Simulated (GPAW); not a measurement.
# SnSe (Fm-3m) in GPAW: further runs, part 4 of 4

GPAW 26.7.0.

### 6 Dielectric tensor, PBE

run.py

```python
import numpy as np
from ase import Atoms
from ase.dft.bandgap import bandgap
from ase.io import write
from gpaw import GPAW, PW
from gpaw.response.df import DielectricFunction

atoms = Atoms(['Sn', 'Se'],
              cell=[[0.0, 3.01, 3.01],
                    [3.01, 0.0, 3.01],
                    [3.01, 3.01, 0.0]],
              scaled_positions=[[0.0, 0.0, 0.0],
                                [0.5, 0.5, 0.5]],
              pbc=True)

calc = GPAW(mode=PW(400),
            xc='PBE',
            kpts={'size': (6, 6, 6), 'gamma': True},
            occupations={'name': 'fermi-dirac', 'width': 0.001},
            nbands=19,
            convergence={'density': 1e-06},
            maxiter=150,
            txt='gpaw.txt')
atoms.calc = calc
energy = atoms.get_potential_energy()
calc.write('gs.gpw')
write('result.traj', atoms)
print(f'Energy: {energy:.6f} eV')
print('Fermi level:', round(calc.get_fermi_level(), 4), 'eV')
print(f'Gap: {bandgap(calc)[0]:.4f} eV, direct: {bandgap(calc, direct=True)[0]:.4f} eV')

for size in [(19, 19, 19)]:
    name = 'x'.join(str(n) for n in size)
    dense = calc.fixed_density(kpts={'size': size, 'gamma': True},
                               nbands=36, convergence={'bands': 30, 'eigenstates': 1e-7},
                               update_fermi_level=True, txt=f'dense-{name}.txt')
    dense.write(f'{name}.gpw', mode='all')
    df = DielectricFunction(f'{name}.gpw', frequencies=np.array([0.0]), hilbert=False, eta=0.001,
                            ecut=80, nbands=30, intraband=False, txt=f'df-{name}.txt')
    for xc in ['RPA']:
        for direction in ['x', 'y', 'z', [0, 1, 1], [1, 0, 1], [1, 1, 0]]:
            e0, e = df.get_macroscopic_dielectric_constant(xc=xc, direction=direction)
            print(f'{name} {xc} {direction}: {e0:.4f} without, {e:.4f} with local fields')
```

Potentials or basis: GPAW PAW data sets (gpaw-data 1.2.1), pw.

The run is started by

```bash
$ OMP_NUM_THREADS=1 python run.py
```

gpaw.txt:

```text
__  _  _
 | _ |_)|_||  |
 |__||  | ||/\| - 26.7.0

Input parameters:
  mode=PW(ecut=400.0),
  convergence={'density': 1e-06},
  kpts=MonkhorstPack(size=(6, 6, 6), gamma=True),
  maxiter=150,
  nbands=19,
  occupations=Occupations(name='fermi-dirac', width=0.001),
  xc=XC(name='PBE')

Diagonalizing LCAO Hamiltonian
Converting LCAO to pw mode

                Se

       Sn

Atoms  # Å, Bohr magnetons
|   | symbol |        x |        y |        z |    initial magnetic moments |
|---|--------|----------|----------|----------|-----------------------------|
| 0 |     Sn | 0.000000 | 0.000000 | 0.000000 | ( 0.0000,  0.0000,  0.0000) |
| 1 |     Se | 3.010000 | 3.010000 | 3.010000 | ( 0.0000,  0.0000,  0.0000) |

Unit cell  # Å
| periodic |        x |        y |        z |  lengths |    angles |
|----------|----------|----------|----------|----------|-----------|
|      yes | 0.000000 | 3.010000 | 3.010000 | 4.256783 | 60.000000 |
|      yes | 3.010000 | 0.000000 | 3.010000 | 4.256783 | 60.000000 |
|      yes | 3.010000 | 3.010000 | 0.000000 | 4.256783 | 60.000000 |

Number of symmetries: 48
Symmetry operations  # r_c * U_cc + t_c -> r_c
|    | kind |            matrix            |
|----|------|------------------------------|
|  0 |  σ   |  1, 0, 0,  1, 0,-1,  1,-1, 0 |
|  1 |  C2  |  1, 0, 0,  1,-1, 0,  1, 0,-1 |
|  2 |  E   |  1, 0, 0,  0, 1, 0,  0, 0, 1 |
|  3 |  σ   |  1, 0, 0,  0, 0, 1,  0, 1, 0 |
|  4 |  C4  |  1, 0,-1,  1, 0, 0,  1,-1, 0 |
|  5 |  S6  |  1, 0,-1,  1,-1, 0,  1, 0, 0 |
|  6 |  σ   |  1, 0,-1,  0, 1,-1,  0, 0,-1 |
|  7 |  C3  |  1, 0,-1,  0, 0,-1,  0, 1,-1 |
|  8 |  S6  |  1,-1, 0,  1, 0, 0,  1, 0,-1 |
|  9 |  C4  |  1,-1, 0,  1, 0,-1,  1, 0, 0 |
| 10 |  C3  |  1,-1, 0,  0,-1, 1,  0,-1, 0 |
| 11 |  σ   |  1,-1, 0,  0,-1, 0,  0,-1, 1 |
| 12 |  σ   |  0, 1, 0,  1, 0, 0,  0, 0, 1 |
| 13 |  C4  |  0, 1, 0,  0, 1,-1, -1, 1, 0 |
| 14 |  C3  |  0, 1, 0,  0, 0, 1,  1, 0, 0 |
| 15 |  S6  |  0, 1, 0, -1, 1, 0,  0, 1,-1 |
| 16 |  C2  |  0, 1,-1,  1, 0,-1,  0, 0,-1 |
| 17 |  σ   |  0, 1,-1,  0, 1, 0, -1, 1, 0 |
| 18 |  S4  |  0, 1,-1,  0, 0,-1,  1, 0,-1 |
| 19 |  C4  |  0, 1,-1, -1, 1, 0,  0, 1, 0 |
| 20 |  C3  |  0, 0, 1,  1, 0, 0,  0, 1, 0 |
| 21 |  σ   |  0, 0, 1,  0, 1, 0,  1, 0, 0 |
| 22 |  S6  |  0, 0, 1,  0,-1, 1, -1, 0, 1 |
| 23 |  C4  |  0, 0, 1, -1, 0, 1,  0,-1, 1 |
| 24 |  S4  |  0, 0,-1,  1, 0,-1,  0, 1,-1 |
| 25 |  C3  |  0, 0,-1,  0, 1,-1,  1, 0,-1 |
| 26 |  C2  |  0, 0,-1,  0,-1, 0, -1, 0, 0 |
| 27 |  S6  |  0, 0,-1, -1, 0, 0,  0,-1, 0 |
| 28 |  S4  |  0,-1, 1,  1,-1, 0,  0,-1, 0 |
| 29 |  C4  |  0,-1, 1,  0, 0, 1, -1, 0, 1 |
| 30 |  C2  |  0,-1, 1,  0,-1, 0,  1,-1, 0 |
| 31 |  σ   |  0,-1, 1, -1, 0, 1,  0, 0, 1 |
| 32 |  C3  |  0,-1, 0,  1,-1, 0,  0,-1, 1 |
| 33 |  S6  |  0,-1, 0,  0, 0,-1, -1, 0, 0 |
| 34 |  S4  |  0,-1, 0,  0,-1, 1,  1,-1, 0 |
| 35 |  C2  |  0,-1, 0, -1, 0, 0,  0, 0,-1 |
| 36 |  C2  | -1, 1, 0,  0, 1, 0,  0, 1,-1 |
| 37 |  S6  | -1, 1, 0,  0, 1,-1,  0, 1, 0 |
| 38 |  S4  | -1, 1, 0, -1, 0, 1, -1, 0, 0 |
| 39 |  C3  | -1, 1, 0, -1, 0, 0, -1, 0, 1 |
| 40 |  S6  | -1, 0, 1,  0, 0, 1,  0,-1, 1 |
| 41 |  C2  | -1, 0, 1,  0,-1, 1,  0, 0, 1 |
| 42 |  C3  | -1, 0, 1, -1, 1, 0, -1, 0, 0 |
| 43 |  S4  | -1, 0, 1, -1, 0, 0, -1, 1, 0 |
| 44 |  C2  | -1, 0, 0,  0, 0,-1,  0,-1, 0 |
| 45 |  i   | -1, 0, 0,  0,-1, 0,  0, 0,-1 |
| 46 |  σ   | -1, 0, 0, -1, 1, 0, -1, 0, 1 |
| 47 |  C2  | -1, 0, 0, -1, 0, 1, -1, 1, 0 |

BZ-sampling:
  Number of BZ points: 216
  Number of IBZ points: 16

  Monkhorst-Pack size: [6, 6, 6]
  Monkhorst-Pack shift: [0.08333333333333333, 0.08333333333333333, 0.08333333333333333]

K-points  # in reciprocal-cell coordinates
|     |                                coordinates |     weight |
|-----|--------------------------------------------|------------|
|   0 | (  0.00000000,   0.00000000,   0.00000000) | 0.00462963 |
|   1 | (  0.16666667,   0.16666667,   0.00000000) | 0.02777778 |
|   2 | (  0.16666667,   0.16666667,   0.16666667) | 0.03703704 |
|   3 | (  0.33333333,   0.16666667,   0.16666667) | 0.05555556 |
|   4 | (  0.33333333,   0.33333333,  -0.33333333) | 0.05555556 |
|   5 | (  0.33333333,   0.33333333,   0.00000000) | 0.02777778 |
|   6 | (  0.33333333,   0.33333333,   0.16666667) | 0.11111111 |
|   7 | (  0.33333333,   0.33333333,   0.33333333) | 0.03703704 |
|   8 | (  0.50000000,   0.33333333,  -0.33333333) | 0.11111111 |
|   9 | (  0.50000000,   0.33333333,  -0.16666667) | 0.05555556 |
| ... |                                            |            |
|  15 | (  0.50000000,   0.50000000,   0.50000000) | 0.01851852 |

Plane wave coefficients: 1002
Cutoff: 400.0 eV

Spin-components: 1 (collinear spins)
Bands:           19
Projectors:      11
Spin-degeneracy: 2
Datatype:        complex128

Parallelization:
  kpt:    1
  domain: 1
  band:   1

Density:
  Valence electrons: 20.0
  Components: 1
  Grid points: [20 20 20]
  Charge: 0.0  # |e|

Potential:
  Grid points: [20 20 20]

species:
  Sn:
    name:    Tin
    Z:       50.0
    valence: 14
    core:    36
    charge:  0.0  # [|e|]
    compensation charges:
      type: gauss
      rc: 0.38  # [Å]
      lmax: 2
    cutoffs:
      filter: 2.23  # [Å]
      core: 2.35  # [Å]
    projectors
    | kind |    occ | energy [eV] | rcut [Å] |
    |------|--------|-------------|----------|
    |   5s |  2.000 |     -10.538 |    1.201 |
    |   5p |  2.000 |      -3.696 |    1.270 |
    |   4d | 10.000 |     -25.845 |    1.185 |
    |    s |        |      16.674 |    1.201 |
    |    p |        |      23.515 |    1.270 |
    |    d |        |       1.367 |    1.185 |

    Using partial waves for Sn as LCAO basis

  Se:
    name:    Selenium
    Z:       34.0
    valence: 6
    core:    28
    charge:  0.0  # [|e|]
    compensation charges:
      type: gauss
      rc: 0.27  # [Å]
      lmax: 2
    cutoffs:
      filter: 1.77  # [Å]
      core: 2.67  # [Å]
    projectors
    | kind |    occ | energy [eV] | rcut [Å] |
    |------|--------|-------------|----------|
    |   4s |  2.000 |     -17.277 |    0.847 |
    |   4p |  4.000 |      -6.512 |    1.005 |
    |    s |        |       9.935 |    0.847 |
    |    p |        |      20.699 |    1.005 |
    |    d |        |       0.000 |    0.847 |

    Using partial waves for Se as LCAO basis

Reference energy: -234114.225438  # eV

eigensolver:
  PPCG
  Converge bands: occupied
  niter=2

density mixing:
  MSR1-Mixer
  Pratt-step length: 0.05
  Maximum mixing coefficient: 0.75
  Old densities: 10
  SVD Regularization: 0.005
  Good broyden scale: 1.0
  Trust region scale: 1.0
  Backstep threshold: 4.0
  History deletion threshold: 6.0
  Fourier metric: weight=20.0, sigma=0.015

occupation numbers:
  Fermi-Dirac:
    width: 0.0010  # eV

poisson solver:
  ecut: 3200.0  # eV

xc functional:
  name: PBE with 2 nearest neighbor stencil

convergence criteria:
- Maximum integral of absolute [dens]ity change: 1e-06 electrons / valence electron
- Maximum [total energy] change in last 3 cyles: 0.0005 eV / valence electron
- Maximum integral of absolute [eigenst]ate change: 4e-08 eV^2 / valence electron
maximum number of iterations: 150

SCF iterations
|iter     | |      energy | eigst |  dens |
|---------|-|-------------|-------|-------|
|iter:   1| |   -8.442363 | -0.32 |       |
|iter:   2| |   -8.407695 | -2.50 | -1.32 |
|iter:   3| |   -8.295844 | -2.41 | -1.37 |
|iter:   4| |   -8.297299 | -4.21 | -1.99 |
|iter:   5| |   -8.297797c| -4.78 | -2.40 |
|iter:   6| |   -8.297807c| -6.12 | -3.29 |
|iter:   7| |   -8.297808c| -7.34 | -3.89 |
|iter:   8| |   -8.297808c| -7.60c| -4.67 |
|iter:   9| |   -8.297808c| -8.23c| -5.42 |
|iter:  10| |   -8.297808c| -8.85c| -5.95 |
|iter:  11| |   -8.297808c| -9.12c| -6.46c|

Converged in 11 steps
Energy contributions relative to reference atoms: (reference = -234114.225438)

Energy contributions:
  Kinetic:          13.660421
  Coulomb:         -14.029438
  Zero:              0.016746
  External:          0.000000
  Xc:               -7.945537
  Entropy:          -0.000000
  Spinorbit:         0.000000
  ----------------------------
  Free energy:      -8.297808
  Extrapolated:     -8.297808

dipole moment: (-20.416177, -20.416177, -20.416177)  # |e|*Ang

Fermi level: 6.437
Eigenvalues  # (at kpt = [0.000, 0.000, 0.000])
| band index |      eig [eV] | occ [0-2] |
|------------|---------------|-----------|
|          0 |       -15.515 |     2.000 |
|        ... |               |           |
|          2 |       -15.512 |     2.000 |
|          3 |       -15.512 |     2.000 |
|          4 |       -15.512 |     2.000 |
|          5 |        -7.811 |     2.000 |
|          6 |         1.004 |     2.000 |
|          7 |         3.853 |     2.000 |
[... 9 lines left out ...]
|         17 |        14.224 |     0.000 |
|         18 |        14.308 |     0.000 |

Gap: 0.586 eV
Transition (v -> c):
  (s=0, k=15, n=9, [0.50, 0.50, 0.50]) -> (s=0, k=15, n=10, [0.50, 0.50, 0.50])
No difference between direct/indirect transitions
# Writing to gs.gpw (mode='')
```

It took 2.3 min on 1 thread of Arm Neoverse V1, shared host; peak memory 0.45 GiB.

Results:

| Property | Result |
| --- | --- |
| Free energy | -8.2978 eV |
| Band gap on the k mesh | 0.59 eV, direct |
| Electronic dielectric tensor (diagonal) | 325.87 |

Electronic dielectric tensor:
```
325.87   0.00   0.00
  0.00 325.87   0.00
  0.00   0.00 325.87
```

Caveat: the gap is small at this level, which inflates the dielectric constant; the long-wavelength limit can be off by a per cent or two; spin-orbit coupling is left out, which moves the levels of the heavy elements; an odd mesh through Γ misses points on the zone boundary, where band edges often lie.

### 7 Overview

```csv
task,level,potentials or basis,cell,cutoff (eV),smearing,response ecut,response k mesh,response bands,kernels,coarser k mesh,gap on the mesh (eV)
equation of state,AM05+D4,"PAW data sets generated in the run's folder for this functional, pw","Fm-3m, 27.27 Å³/atom",600,fermi-dirac 0.05 eV,-,-,-,-,-,-
equation of state,PBE,"GPAW PAW data sets (gpaw-data 1.2.1), pw","Fm-3m, 27.27 Å³/atom",600,fermi-dirac 0.05 eV,-,-,-,-,-,-
dielectric tensor,PBE,"GPAW PAW data sets (gpaw-data 1.2.1), pw","Fm-3m, 28.91 Å³/atom",400,fermi-dirac 0.001 eV,80 eV,19 × 19 × 19,30,["RPA"],19 × 19 × 19,0.34
dielectric tensor,PBE,"GPAW PAW data sets (gpaw-data 1.2.1), pw","Fm-3m, 27.27 Å³/atom",400,fermi-dirac 0.001 eV,80 eV,19 × 19 × 19,30,["RPA"],19 × 19 × 19,0.59
```

Alike in all rows: no spin polarisation; k mesh 6 × 6 × 6.

Caveats: the gap is small at this level, which inflates the dielectric constant (some runs); the long-wavelength limit can be off by a per cent or two (some runs); spin-orbit coupling is left out, which moves the levels of the heavy elements (some runs); an odd mesh through Γ misses points on the zone boundary, where band edges often lie (some runs); the fit is doubtful: noisy points or a state that changes with volume (some runs); the minimum lies near or beyond the end of the volumes run (some runs).

Total energies depend on the potentials used, so only differences within one code and one set of settings carry meaning.
